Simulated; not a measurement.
## All-electron card of NbIr

```xyz
2
Lattice="2.8782 0.0000 0.0000 0.0000 2.8782 0.0000 0.0000 0.0000 3.8742" Properties=species:S:1:pos:R:3 pbc="T T T"
Nb    1.4391    1.4391    1.9371
Ir    0.0000    0.0000    0.0000
```

Atoms are numbered in the order listed.

The cell is the one relaxed in the Materials Project (mp-1359), not relaxed further here; entries there can be hypothetical.

No spin–orbit coupling, which matters for the heavy atoms here.

Methods: DFT, PBEsol, all-electron LAPW, scalar-relativistic; DFT, PBEsol, PAW with the program's default frozen-core files, scalar-relativistic.

For LAPW: a Γ-centred 14×14×11 k mesh, Fermi–Dirac smearing of 0.05 eV, basis error target 0.25 meV/atom, no spin polarisation. PAW takes a cutoff of 420 eV at this cell (files made with PBE, cores remade for this functional). The runs share mesh, smearing and spin set-up. Values come from LAPW unless marked.

| Item | Value |
| --- | --- |
| Pressure at this cell | -8.03 GPa |
| Band gap | none: bands cross the Fermi level, a metal |
| Stress xx, yy, zz (compression positive) | -8.59, -8.59, -6.91 GPa |
| Density of states at the Fermi level (0.2 eV bin) | 1.60 states/eV per cell |
| Löwdin charges (with 0.23 e of the cell spilling out of the atomic basis, so their sizes and signs hang on that basis) | Nb1 -0.05, Ir2 0.27 e |
| Bader charges (from the PAW run) | Nb1 +1.12, Ir2 -1.12 e |
| Volume per atom | 16.05 Å³ |

Timing: of two timed runs behind this (inputs of 2 atoms), the shorter took 21 s of wall time and the longer 2.6 min, on one thread of Arm Neoverse V1. Launch command: `dft run input.yaml --threads 1 --pin off --max-ram 2048MiB --backend cpu --events-out ev --progress --plain --runs-dir out`. The hosts were shared, and the program was a development build.
